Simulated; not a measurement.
Crystal: MnSe.

```xyz
2
Lattice="0.0000 2.9100 2.9100 2.9100 0.0000 2.9100 2.9100 2.9100 0.0000" Properties=species:S:1:pos:R:3 pbc="T T T"
Se    4.3650    4.3650    4.3650
Mn    0.0000    0.0000    0.0000
```

Base run:

- Program: an electronic-structure code
- Functional: PBEsol
- Potentials or basis: all-electron LAPW, scalar-relativistic
- Cutoff: 285 eV (chosen from the basis error)
- Basis error allowed: 0.001 eV/atom
- k mesh: 8 × 8 × 8
- Occupations: fermi-dirac, width 0.05 eV
- Spin: collinear spin, ferromagnetic start
- Starting moments: [0.0, 4.0] μB
- Hubbard terms: Mn d U = 4 eV

Its results: band gap on the k mesh 0.71 eV, direct; pressure 3.8 GPa; net moment 5.00 μB per cell; site moments Se +0.04; Mn +4.58 μB.

**Question.** After a change of settings the same cell gave: band gap on the k mesh 0.94 eV, direct; pressure 6.2 GPa; net moment 5.00 μB per cell; site moments Se -0.02; Mn +4.68 μB. Which change was it?
A. hubbard terms from Mn d U = 4 eV to none
B. hubbard terms from Mn d U = 4 eV to Mn d U = 8 eV
C. hubbard terms from Mn d U = 4 eV to Mn d U = 6 eV

**Answer.** B.

Caveats: the magnetic state may not be the lowest; U is the effective U less J, on atomic orbitals that reach past the spheres; a cell with one magnetic atom can't hold antiferromagnetic order, which such compounds often take.

Timing: 5 timed runs behind this (inputs of 2 atoms) took 18 to 20 s of wall time each (median 20 s), on 2 threads of Arm Neoverse V2. Launch command: `dft run input.yaml --threads 2 --pin off --max-ram 6144MiB --backend cpu --events-out ev --progress --plain --runs-dir out`. The hosts were shared, and the program was a development build.
